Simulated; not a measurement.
**BPO₄: the relaxed cell by functional**

The starting cell is an entry of the Crystallography Open Database (1934):

```xyz
6
Lattice="-2.1660 2.1660 3.3200 2.1660 -2.1660 3.3200 2.1660 2.1660 -3.3200" Properties=species:S:1:pos:R:3 pbc="T T T"
B     0.0000    2.1660    1.6600
P     0.0000    0.0000    0.0000
O     0.5978    1.1263    0.8698
O    -1.0397    1.5682    2.4502
O     1.5682    1.0397    4.1898
O     3.2057    0.5978   -0.8698
```

Atoms and cell were relaxed at zero pressure with plane-wave PAW DFT (one set of PAW datasets, made under PBE, for all functionals; 420 eV, r2SCAN 500 eV; 6×6×6 Γ-centred mesh, fermi-dirac occupations of width 0.020 eV; no spin polarisation, no spin-orbit coupling, no dispersion correction), keeping the symmetry (I-4, No. 82).

Which functional gives the smallest cell, and how wide is the spread?

The relaxed conventional cells:

```csv
functional,a (Å),c (Å),volume (Å³/atom),formation energy (eV/atom)
LDA,4.313,6.622,10.27,-2.648
PBEsol,4.377,6.667,10.64,-2.386
PBE,4.434,6.708,10.99,-2.282
r2SCAN,4.351,6.659,10.51,-2.477
the entry,4.332,6.640,10.38,–
```

LDA gives the smallest volume and PBE the largest, 7.1 % more, the usual order, since LDA overbinds and PBE's gradient terms loosen the lattice. Against the entry's volume: LDA -1.1 %, PBEsol +2.5 %, PBE +5.8 %, r2SCAN +1.2 %. No verdict is drawn from this: the entry is old or was flagged in a check, so the entry may be off as well as the functionals. The formation energies span 0.37 eV an atom, lowest under LDA.

Caveats: each relaxation keeps the start's symmetry, so a distorted cell may lie lower; computed cells are at 0 K with fixed nuclei, while the entry holds thermal expansion, often some tenths of a per cent in volume and more in soft crystals; an old entry, and the compound itself may be in doubt; formation energies are at zero smearing against the elements' usual phases under the same functional, gases as free molecules, uncorrected.

Time and hardware: 5 timed runs behind this (inputs of 6 atoms) took 8.6 to 25 s of wall time each (median 11 s), on 2 threads of AMD EPYC 9R45 (Zen 5). Launch command: `dft run input.yaml --threads 2 --pin off --max-ram 5632MiB --backend cpu --events-out ev --progress --plain --runs-dir out`. The hosts were shared, so the times are rough. The program was a development build.
